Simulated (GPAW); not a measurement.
SiC (Moissanite 3C): equation of state with mBEEF

Crystal: SiC (Moissanite 3C).

```
CELL_PARAMETERS angstrom
0.00000 2.17900 2.17900
2.17900 0.00000 2.17900
2.17900 2.17900 0.00000
ATOMIC_POSITIONS crystal
Si 0.00000 0.00000 0.00000
C 0.75000 0.75000 0.75000
```

| Property | Result |
| --- | --- |
| Program | GPAW 26.7.0 |
| Task | equation of state |
| Functional | mBEEF |
| Potentials or basis | GPAW PAW data sets (gpaw-data 1.2.1) |
| Cutoff | 800 eV |
| Basis | pw |
| k mesh | 10 × 10 × 10 |
| Occupations | fermi-dirac, width 0.05 eV |
| Spin | no spin polarisation |

| Item | Value |
| --- | --- |
| Equilibrium volume | 10.34 Å³/atom (rough: see the caveat) |
| Bulk modulus | 228 GPa (rough) |

Energy against volume, from the lowest point:
```csv
volume (Å³/atom),energy (meV/atom)
9.725,28.80
9.932,12.28
10.139,2.92
10.346,0.00
10.553,2.98
10.760,11.38
10.967,24.57
```

Run time: 92 s on 1 thread of AMD EPYC 9R45 96-Core Processor (Zen 5), on a shared host, peak memory 0.44 GiB.

Caveat: the PAW data sets were made with another functional, which shifts forces and pressure a little.
